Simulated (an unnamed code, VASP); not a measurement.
**One calculation of Cu2O (Cuprite), two programs**

```
CELL_PARAMETERS angstrom
4.26000 0.00000 0.00000
0.00000 4.26000 0.00000
0.00000 0.00000 4.26000
ATOMIC_POSITIONS crystal
Cu 0.75000 0.25000 0.75000
Cu 0.75000 0.75000 0.25000
Cu 0.25000 0.75000 0.75000
Cu 0.25000 0.25000 0.25000
O 0.50000 0.50000 0.50000
O 0.00000 0.00000 0.00000
```

Alike in both runs: task single point; functional PBE; k mesh 6 × 6 × 6; occupations gaussian, width 0.02 eV; no spin polarisation.

```csv
,VASP,unnamed code
version,VASP 6.6.1,unnamed code
potentials or method,"VASP PAW PBE potentials, release 64 (Cu, O)",unnamed-code PAW
plane-wave cutoff (eV),500,420
valence electrons in the cell,56,88
```

```tsv
	VASP	unnamed code	unnamed code less VASP
gap on the k mesh at the Fermi level (eV)	0.54	0.53	-0.005
least direct gap on the mesh (eV)	0.54	0.53	-0.005
pressure (GPa)	4.0	3.2	-0.80
```

The two sets of potentials don't hold the same shells in valence.

Caveats: the pressure holds a Pulay correction of +0.4 GPa for the finite cutoff (unnamed code). A k mesh can miss the band edges.

How long it took:

- unnamed code: 13 s of wall time on 2 threads of an Intel Xeon at 2.5 GHz (Skylake/Cascade Lake), started by `dft run input.yaml --threads 2 --pin off --max-ram 5632MiB --backend cpu --events-out ev --progress --plain --runs-dir out`.

Each time is that of a single run on a shared host, so it is rough. A run may also have computed things that aren't shown. The unnamed code was a development build. These times show the scale of the cost.
